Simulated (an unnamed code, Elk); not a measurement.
Density of states of Li2Se

```xyz
3
Lattice="0.0000 3.0025 3.0025 3.0025 0.0000 3.0025 3.0025 3.0025 0.0000" Properties=species:S:1:pos:R:3 pbc="T T T"
Li    1.5012    1.5012    1.5012
Li    4.5038    4.5038    4.5038
Se    0.0000    0.0000    0.0000
```

Conventional cell: a = 6.005 Å, b = 6.005 Å, c = 6.005 Å, α = 90.00°, β = 90.00°, γ = 90.00°. Around Li (atom 1) lie 4 Se at 2.60 Å. Around Se (atom 3) lie 8 Li at 2.60 Å.

The cell is COD entry 1011373, as deposited and not checked against the literature; nothing was relaxed.

These are results of DFT, TB-mBJ exchange potential with LDA correlation, all-electron APW+lo, Dirac cores, scalar-relativistic bands (Elk 11.2.3 with local patches), not measurements.

Sampling and basis: a Γ-centred 8×8×8 k mesh, Fermi–Dirac smearing of 0.0136 eV, R·Kmax = 8 on the mean sphere radius, lmax = 10, no spin polarisation; the unnamed code's LAPW agrees with Elk's plain run of this crystal within 0.15 eV in the gap (where the two part, Elk's levels and gaps are left out).

States per eV and cell, averaged over 0.6 eV, from -11.4 to 6.9 eV, with energies (bin centres) from the valence-band top; empty bins are left out. The partial columns, the largest 3 alone, are parts inside the muffin-tin spheres by angular momentum, or the part between the spheres (interstitial), summed over atoms of an element.

```
E (eV)  total  interstitial  Se p  Se s
 -11.2   0.46          0.10  0.00  0.35
 -10.7   3.00          0.64  0.00  2.33
  -2.6   0.41          0.21  0.18  0.00
  -2.0   2.45          1.20  1.13  0.01
  -1.4   2.35          1.04  1.20  0.01
  -0.8   3.54          1.43  1.97  0.00
  -0.3   1.59          0.59  0.95  0.00
   0.3   0.04          0.01  0.02  0.00
   4.4   0.09          0.07  0.00  0.00
   4.9   0.41          0.32  0.02  0.02
   5.5   1.12          0.83  0.07  0.07
   6.1   1.64          1.20  0.09  0.09
   6.7   0.97          0.68  0.03  0.02
```

Which of the resolved shells contributes most in the top eV of the valence band?

Se p, with 58 % of all states there; Li p follows with 2 %.

Wall-clock times with 3 atoms in the input: unnamed code, 9.6 s, on one thread (processor not recorded). The unnamed code was a development build.
